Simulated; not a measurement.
SrRh₂ (Fd-3m): electronic heat capacity and spin susceptibility from the density of states

These are results of DFT r2SCAN, scalar-relativistic, plane waves, PAW, not measurements.

Cutoff 500 eV; k points 8×8×8 on the computed 6-atom cell (Γ-centred); Gaussian smearing, width 0.10 eV; no spin polarisation.

Relaxed cell: Fd-3m, a = 7.690 Å, b = 7.690 Å, c = 7.690 Å, α = 90.00°, β = 90.00°, γ = 90.00°, 6 atoms in the primitive cell. Whether it is the stable form of this composition wasn't checked.

The density of states at the Fermi level is 9.402 states/eV in the cell of 6 atoms (2 formula units; both spins, tetrahedra on a 12×12×12 mesh).

Q: What Sommerfeld coefficient and Pauli susceptibility does this give?

A: Per formula unit N(E_F) = 4.701 states/eV. γ = (π²/3) k_B² N(E_F) N_A = 2.357 mJ/(mol K²) per state/eV, so γ = 11.1 mJ/(mol K²), a mole of formula units. χ_P = μ_B² N(E_F) N_A = 3.23×10⁻⁵ emu/mol per state/eV gives 15.2×10⁻⁵ emu/mol. This is the bare band result: a measured γ of the same phase is as a rule larger by a factor 1 + λ from phonons and spin fluctuations, the spin part of χ is larger by the Stoner factor, and a measured χ also holds orbital and core terms. N(E_F) at one energy is sensitive to the mesh where the density of states has sharp peaks.

Cost: 1 run of about 0.95 core-minutes, on Intel Xeon 6975P-C (Granite Rapids) (shared hosts).